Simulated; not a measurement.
BiTe3: single point with PBEsol

The system is BiTe3.

```
CELL_PARAMETERS angstrom
2.15840 1.24615 8.29153
-2.15840 1.24615 8.29153
0.00000 -2.49230 8.29153
ATOMIC_POSITIONS crystal
Bi 0.59955 0.61744 0.60322
Te 0.21112 0.18610 0.18886
Te 0.01538 0.02552 0.02729
Te 0.76983 0.77415 0.79107
```

The cell comes from a database or a generator and needn't be the stable form of this composition.

The cell isn't the ideal one: atoms moved at random, drawn with an rms of 0.05 Å.

```json
{
 "Program": "unnamed code",
 "Task": "single point",
 "Functional": "PBEsol",
 "Potentials or basis": "all-electron LAPW, scalar-relativistic",
 "Cutoff": "198 eV (chosen from the basis error)",
 "Basis error allowed": "0.001 eV/atom",
 "k mesh": "7 × 7 × 7",
 "Occupations": "fermi-dirac, width 0.05 eV",
 "Spin": "no spin polarisation"
}
```

```json
{
  "Pressure": "-2.4 GPa",
  "Largest force": "0.208 eV/Å",
  "Band gap on the k mesh": "none (metal or under the smearing width)"
}
```

Forces in eV/Å, atoms in the order of the input:
```
Bi   0.089 -0.057  0.179
Te  -0.117 -0.014  0.016
Te   0.062  0.084 -0.004
Te  -0.034 -0.013 -0.190
```

Stress tensor (GPa, compression positive):
```
-2.34 -0.26  0.54
-0.26 -2.15  0.14
 0.54  0.14 -2.70
```

Levels at points of the mesh, in eV from the Fermi level:
```
           k point  band 52  band 53  band 54  band 55  band 56  band 57
(0.00, 0.00, 0.00)    -1.01    -0.96    -0.47    -0.46    -0.32     1.49
```

It took 4.8 min on 2 threads of Arm Neoverse V1 (shared host), peak memory 1.5 GiB.

Caveat: spin-orbit coupling is left out, which moves the levels of the heavy elements.
